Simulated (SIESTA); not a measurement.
## BeSe under changes of volume

One of the cells (16.290 Å³/atom); the others are scaled copies at fixed shape and fractional positions:

```
Se Be
1.0
     0.00000    2.53500    2.53500
     2.53500    0.00000    2.53500
     2.53500    2.53500    0.00000
Se Be
1 1
Cartesian
  3.8025 3.8025 3.8025
  0.0000 0.0000 0.0000
```

* Program: SIESTA 5.4.2
* Functional: LDA
* Potentials or basis: PseudoDojo 0.4 standard (LDA files)
* Basis: DZP (energy shift 0.003 Ry; two zetas on semicore shells)
* Grid cutoff: 800 Ry
* Energy shift: 0.003 Ry
* k mesh: 9 × 9 × 9
* Occupations: fermi-dirac, width 0.05 eV
* Spin: no spin polarisation

```tsv
volume (Å³/atom)	energy over the lowest point (meV/atom)	pressure (GPa)	gap on the mesh (eV)
15.313	29.26	7.9	2.63
15.639	15.52	5.6	2.67
15.965	6.34	3.5	2.71
16.290	1.27	1.5	2.74
16.616	0.00	-0.2	2.78
16.942	2.14	-1.8	2.81
17.268	?	?	?
```

Question: What does the run at 17.268 Å³/atom give?

Answer: Energy over the lowest point 7.42 meV/atom; pressure -3.3 GPa; gap on the mesh 2.84 eV.

Worked out: A Birch-Murnaghan fit of order 3 (a polynomial in V^(-2/3)) to the other rows has its minimum at 16.57 Å³/atom with B0 = V·E''(V) = 87 GPa and B' = 3.7. It gives 7.44 meV/atom at 17.268 Å³/atom, against the run's 7.42, and -dE/dV = -3.3 GPa, against -3.3. A straight line through the other rows of the gap, of slope 1.78 eV per unit of ln V, extrapolates to 2.85 eV, against the run's 2.84.

Energies are extrapolated to zero smearing.

Caveats: short orbitals over semicore shells can move pressures by several GPa; an odd mesh through Γ misses points on the zone boundary, where band edges often lie; the basis of atomic orbitals isn't converged, which shifts pressures, moduli and gaps. Spin-orbit coupling on Se is left out.

Cost: 7 timed runs behind this (LDA single point; inputs of 2 atoms) took 67 to 90 s of wall time each (median 79 s), on one thread of Intel Xeon at 2.5 GHz (Skylake/Cascade Lake). Launch command of the longest: `siesta BeSe.fdf > BeSe.out 2>&1`. The hosts were shared, so the times are rough.
